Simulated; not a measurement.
CrB under strain

The calculation used DFT PBEsol, scalar-relativistic, plane waves, PAW. Run with 420 eV cutoff, 12×6×12 k-mesh, Gaussian smearing of 0.10 eV, no spin polarisation.

The relaxed crystal:

```yaml
crystal:
  lattice:
    - [2.89339, 0.00000, 0.00000]
    - [0.00000, 7.77349, 0.00000]
    - [0.00000, 0.00000, 2.89365]
  atoms:
    - { symbol: Cr, position: [0.50000, 0.64546, 0.75000] }
    - { symbol: Cr, position: [0.00000, 0.85454, 0.25000] }
    - { symbol: Cr, position: [0.00000, 0.14546, 0.75000] }
    - { symbol: Cr, position: [0.50000, 0.35454, 0.25000] }
    - { symbol: B, position: [0.50000, 0.93477, 0.75000] }
    - { symbol: B, position: [0.00000, 0.56523, 0.25000] }
    - { symbol: B, position: [0.00000, 0.43477, 0.75000] }
    - { symbol: B, position: [0.50000, 0.06523, 0.25000] }
```

Deformation: all cell vectors scaled alike, the atoms relaxed, all within the symmetry that the strain leaves. Energies are extrapolated to zero smearing.

Problem. Give the structure at +4.0 %.

Solution.
```yaml
crystal:
  lattice:
    - [3.00912, 0.00000, 0.00000]
    - [0.00000, 8.08443, 0.00000]
    - [0.00000, 0.00000, 3.00940]
  atoms:
    - { symbol: Cr, position: [0.50000, 0.64319, 0.75000] }
    - { symbol: Cr, position: [0.00000, 0.85681, 0.25000] }
    - { symbol: Cr, position: [0.00000, 0.14319, 0.75000] }
    - { symbol: Cr, position: [0.50000, 0.35681, 0.25000] }
    - { symbol: B, position: [0.50000, 0.93637, 0.75000] }
    - { symbol: B, position: [0.00000, 0.56363, 0.25000] }
    - { symbol: B, position: [0.00000, 0.43637, 0.75000] }
    - { symbol: B, position: [0.50000, 0.06363, 0.25000] }
```
Space group Cmcm (63), 103.6 meV/atom over the relaxed crystal.

Wall time of the runs with 8 atoms in the input, where recorded: PBEsol single point, 30 s; PBEsol relaxation (6 runs), 98 s to 2.4 min each. They ran on one thread of Arm Neoverse V1. Launch command: `dft run input.yaml --threads 1 --pin off --max-ram 2560MiB --backend cpu --events-out ev --progress --plain --runs-dir out`. The times give a sense of scale, and aren't a controlled comparison. The hosts were shared, so the times are rough. The program was a development build.
